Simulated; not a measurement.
# Ba2N: levels along high-symmetry lines

```xyz
3
Lattice="2.0228 1.1679 7.6750 -2.0228 1.1679 7.6750 0.0000 -2.3357 7.6750" Properties=species:S:1:pos:R:3 pbc="T T T"
Ba    0.0000    0.0000   16.8525
Ba    0.0000    0.0000    6.1724
N     0.0000    0.0000    0.0000
```

Atom numbers follow the list: Ba1, Ba2, N3.

Structure from Materials Project entry mp-1892 (possibly hypothetical), not relaxed further.

No spin–orbit coupling, which matters for the heavy atoms here.

Computed with DFT, r2SCAN, all-electron LAPW, scalar-relativistic.

Numerical set-up: a Γ-centred 10×10×10 k mesh, Fermi–Dirac smearing of 0.08 eV, basis error target 0.5 meV/atom, no spin polarisation.

Points in fractions of the reciprocal vectors of this cell: Γ (0, 0, 0), T (0.5, 0.5, 0.5), H2 (0.818, 0.182, 0.5), H0 (0.5, -0.182, 0.182), L (0.5, 0, 0), S0 (0.341, -0.341, 0), S2 (0.659, 0, 0.341), F (0.5, 0, 0.5). The path joins them by straight lines in the order Γ–T–H2–H0–L–Γ–S0–S2–F; legs that retrace an earlier one aren't tabulated. Energies are in eV from the Fermi level.

Task: Is there a gap?

Result: none: with an odd electron count and no spin polarisation the bands can't all be full, a metal in this set-up (spin order or a larger cell could open a gap).

Task: List the levels between -8 and 3 eV at the symmetry points.

Result: 
Γ: -2.87, -2.14 (×2), -1.60, 1.75, 2.03, 2.58 (×2)
T: -2.98, -2.14 (×2), -0.93, 0.55, 2.26, 2.63 (×2)
H2: -1.98, -1.89, -1.67, 1.02, 1.04, 1.39, 2.04, 2.55
H0: -1.98, -1.89, -1.67, 1.02, 1.04, 1.39, 2.04, 2.55
L: -2.38, -1.82, -1.69, 0.24, 0.74, 1.40, 2.34, 2.76
S0: -1.96, -1.90, -1.67, 0.95, 1.10, 1.41, 2.06, 2.51
S2: -1.96, -1.90, -1.67, 0.95, 1.10, 1.41, 2.06, 2.51
F: -2.48, -1.84, -1.71, 0.03, 0.58, 1.37, 2.65

The run behind this (3 atoms in its input) took 94 s of wall time on one thread of Intel Xeon Platinum 8488C (Sapphire Rapids). The command was `dft run input.yaml --threads 1 --pin off --max-ram 4096MiB --backend cpu --events-out ev --progress --plain --runs-dir out`. The host was shared, and the program was a development build.
